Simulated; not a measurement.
# AlRh: computed DOS

```xyz
2
Lattice="2.9773 0.0000 0.0000 0.0000 2.9773 0.0000 0.0000 0.0000 2.9773" Properties=species:S:1:pos:R:3 pbc="T T T"
Al    0.0000    0.0000    0.0000
Rh    1.4887    1.4887    1.4887
```

The cell is the one relaxed in the Materials Project (mp-364), not relaxed further here; entries there can be hypothetical.

The calculation used an electronic-structure code, DFT, r2SCAN, all-electron LAPW, scalar-relativistic.

Settings: a Γ-centred 11×11×11 k mesh, Fermi–Dirac smearing of 0.03 eV, basis error target 0.5 meV/atom, no spin polarisation.

(1) Which of the resolved shells contributes most within 0.3 eV of the Fermi level?

(2) Where is the centre of the filled Rh 4d states between -14 eV and the top of the filled states?

(3) Tabulate the density of states.

## Answers

(1) Rh 4d, with 65 % of all states there; Al 3p follows with 27 %.

(2) -3.78 eV from the Fermi level.

(3) States per eV and cell, averaged over 0.6 eV, from -5.8 to 2.4 eV, with energies (bin centres) from the Fermi level; empty bins are left out. The partial columns, the largest 4 alone, are projections on Löwdin-orthogonalised atomic shells (those that the program's projection atoms carry: the occupied ones and, for some elements, an empty d or f shell; other empty shells have no column), summed over atoms of an element. Weights on diffuse s and p shells depend on that basis and aren't pure angular character.
```tsv
E (eV)	total	Rh 4d	Al 3p	Rh 5s	Al 3s
-5.6	1.77	1.06	0.53	0.09	0.07
-5.0	2.19	1.69	0.38	0.04	0.04
-4.4	1.66	1.36	0.27	0.00	0.00
-3.8	1.84	1.57	0.22	0.02	0.01
-3.2	2.75	2.40	0.26	0.04	0.02
-2.6	3.16	2.76	0.29	0.05	0.02
-2.0	1.65	1.40	0.18	0.02	0.02
-1.4	0.47	0.31	0.11	0.02	0.01
-0.8	0.27	0.17	0.07	0.01	0.01
-0.2	0.35	0.22	0.10	0.01	0.00
0.4	1.11	0.69	0.31	0.05	0.03
1.0	0.74	0.34	0.29	0.03	0.04
1.6	0.55	0.19	0.26	0.01	0.04
2.2	0.42	0.11	0.21	0.01	0.05
```

The run behind this (2 atoms in its input) needed 19 s (wall time) on one thread (processor not recorded). Launch command: `dft run input.yaml --threads 1 --pin off --max-ram 2048MiB --backend cpu --events-out ev --progress --plain --runs-dir out`. The program was a development build.
